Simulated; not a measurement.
## CoSi2: Cu on a Co site

Computed with DFT PBEsol, scalar-relativistic, plane waves, PAW. Settings: 420 eV cutoff, 4×4×4 k-mesh, Gaussian smearing of 0.10 eV, no spin polarisation.

Host crystal, relaxed:

```
Co Si
1.0
     0.00000    2.65625    2.65625
     2.65625    0.00000    2.65625
     2.65625    2.65625    0.00000
Co Si
1 2
Direct
  0.00000 0.00000 0.00000
  0.25000 0.25000 0.25000
  0.75000 0.75000 0.75000
```

Supercell of 24 atoms, rows in host cell vectors: 0 -2 2; 0 0 2; -2 0 2. Atoms relax at the host's cell, keeping the symmetry that the supercell leaves at the site. The cell is small, so energies carry finite-size errors of tenths of an eV. The host is a metal.

Defect: Cu on a Co site at (0.000, 0.000, 0.000) of the host cell, charge 0.

Give the relaxed supercell.

```
Cu Co Si
1.0
     0.00000    5.31251   -5.31251
     5.31251    5.31251    0.00000
     5.31251    0.00000   -5.31251
Cu Co Si
1 7 16
Direct
  0.00000 0.50000 0.50000
  0.00000 0.00000 0.50000
  0.50000 0.50000 0.50000
  0.50000 0.00000 0.50000
  0.00000 0.50000 0.00000
  0.00000 0.00000 0.00000
  0.50000 0.50000 0.00000
  0.50000 0.00000 0.00000
  0.38538 0.37154 0.37154
  0.37567 0.87567 0.37299
  0.87154 0.37154 0.37154
  0.87154 0.88538 0.37154
  0.37567 0.37299 0.87567
  0.37567 0.87567 0.87567
  0.87154 0.37154 0.88538
  0.87299 0.87567 0.87567
  0.12701 0.12433 0.12433
  0.12846 0.62846 0.11462
  0.62433 0.12433 0.12433
  0.62433 0.62701 0.12433
  0.12846 0.11462 0.62846
  0.12846 0.62846 0.62846
  0.62433 0.12433 0.62701
  0.61462 0.62846 0.62846
```
Around the defect: 8 Si at 2.36 Å. The run ended with a moment of 0.00 μB (no spin polarisation).

Cost: 2 runs of about 1.9 core-minutes in all, on Intel Xeon Platinum 8259CL (Skylake/Cascade Lake) (shared hosts).